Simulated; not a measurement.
A plane-wave DFT run (scalar-relativistic PAW potentials unless the input names others): input and command.

```yaml
crystal:
  lattice:
    - [0.0, 2.6539827505, 2.6539827505]
    - [2.6539827505, 0.0, 2.6539827505]
    - [2.6539827505, 2.6539827505, 0.0]
  atoms:
    - { symbol: S, position: [0.5, 0.5, 0.5] }
    - { symbol: As, position: [0.0, 0.0, 0.0] }
kpoints:
  mp_grid: { grid: [14, 14, 14] }
hamiltonian:
  xc: revpbe
scf:
  occupations: { method: gaussian, width: 0.1 }
  mixing: { algorithm: msr1, beta: 0.1 }
output:
  forces: true
  eigenvalues: true
  stress: true
```

```bash
dft run input.yaml --threads 1 --pin off --max-ram 1331MiB --backend cpu --events-out ev --progress --plain --runs-dir out
```

Abridged log:
```
Basis set: ecut = 420 eV, 725 PW (Γ), exchange–correlation on 54×54×54 points (8 copies of the dense FFT grid, shifted against one another)
Bands: 15, of which v1, the nominal top of the filled ones, is band 11 counted from 1 (10 counted from 0)
Symmetry: 48 space group operations
k-points: 104 of 2744
SCF iter   1: F=—  HF=-5764.287978 eV  |F-HF|=—  |Δ(HF+E_count)|=         —  Δρ=4.45e-3  dr2=1.24e-2  ethr=1.77e-3  ⟨swp⟩=5.0  Hψ=8368  notcnv=0
SCF iter   2: F=—  HF=-5764.286760 eV  |F-HF|=—  |Δ(HF+E_count)|=   1.22e-3  Δρ=3.94e-3  dr2=9.48e-3  ethr=5.89e-5  ⟨swp⟩=1.0  Hψ=2392  notcnv=0
SCF iter   3: F=—  HF=-5764.284847 eV  |F-HF|=—  |Δ(HF+E_count)|=   1.91e-3  Δρ=8.91e-4  dr2=3.56e-4  ethr=4.51e-5  ⟨swp⟩=2.0  Hψ=1785  notcnv=0  defer=1
SCF iter   4: F=—  HF=-5764.284812 eV  |F-HF|=—  |Δ(HF+E_count)|=   3.49e-5  Δρ=6.09e-4  dr2=1.33e-4  ethr=1.70e-6  ⟨swp⟩=2.5  Hψ=2525  notcnv=0  defer=1
SCF iter   5: F=—  HF=-5764.284814 eV  |F-HF|=—  |Δ(HF+E_count)|=   1.25e-6  Δρ=1.30e-4  dr2=7.17e-6  ethr=6.33e-7  ⟨swp⟩=2.0  Hψ=2604  notcnv=0  defer=1
SCF iter   6: F=—  HF=-5764.284807 eV  |F-HF|=—  |Δ(HF+E_count)|=   6.78e-6  Δρ=3.78e-5  dr2=5.03e-7  ethr=3.41e-8  ⟨swp⟩=2.0  Hψ=2564  notcnv=0  defer=1
SCF iter   7: F=-5764.284808 eV  HF=-5764.284808 eV  |F-HF|=9.88e-8  |Δ(HF+E_count)|=   1.26e-6  Δρ=1.02e-5  dr2=3.67e-8  ethr=4.76e-10  ⟨swp⟩=6.7  Hψ=7418  notcnv=0
SCF 1 converged in 7 iterations: F = -5764.284808 eV  dr2 = 3.67e-8
SCF converged after 7 iterations
Free energy (F): -5764.284808 eV
Harris-Foulkes:  -5764.284808 eV  (|F-HF|=9.88e-8)
Internal energy: -5764.279650 eV  (E = F + TS)
E sigma→0 (E₀):  -5764.282229 eV
Entropy (-TS):   -0.005159 eV (-2.579 meV/atom)
Fermi energy:    10.540114 eV
--- Forces (eV/Å), atoms counted from 1 ---
  atom   1  S      0.00000000     0.00000000     0.00000000
  atom   2  As     0.00000000     0.00000000     0.00000000
--- Stress (GPa, compression-positive) ---
        3.674157       0.000000       0.000000
        0.000000       3.674157       0.000000
        0.000000       0.000000       3.674157
  P = ⅓ Tr σ = 3.6742 GPa (36.742 kbar)
```

Apart from outputs and empty bands, the input differs from a reference run on usual settings in hamiltonian.xc: "pbesol" → "revpbe"; scf.mixing.algorithm: not typed → "msr1"; scf.mixing.beta: not typed → 0.1; basis.ecutwfc: 420 → not typed. The reference, at the same geometry (not necessarily relaxed), gave pressure -1.60 GPa, largest force 0.000 eV/Å, no gap on the mesh. This run converged in 7 SCF iterations (reference: 6) with a total energy on another zero, pressure 3.67 GPa, largest force 0.000 eV/Å, no gap on the mesh.

Of two timed runs behind this (inputs of 2 atoms), the shorter took 7.9 s of wall time and the longer 10 s, on one thread (processor not recorded). Of these: PBEsol single point, 10 s. The program was a development build.
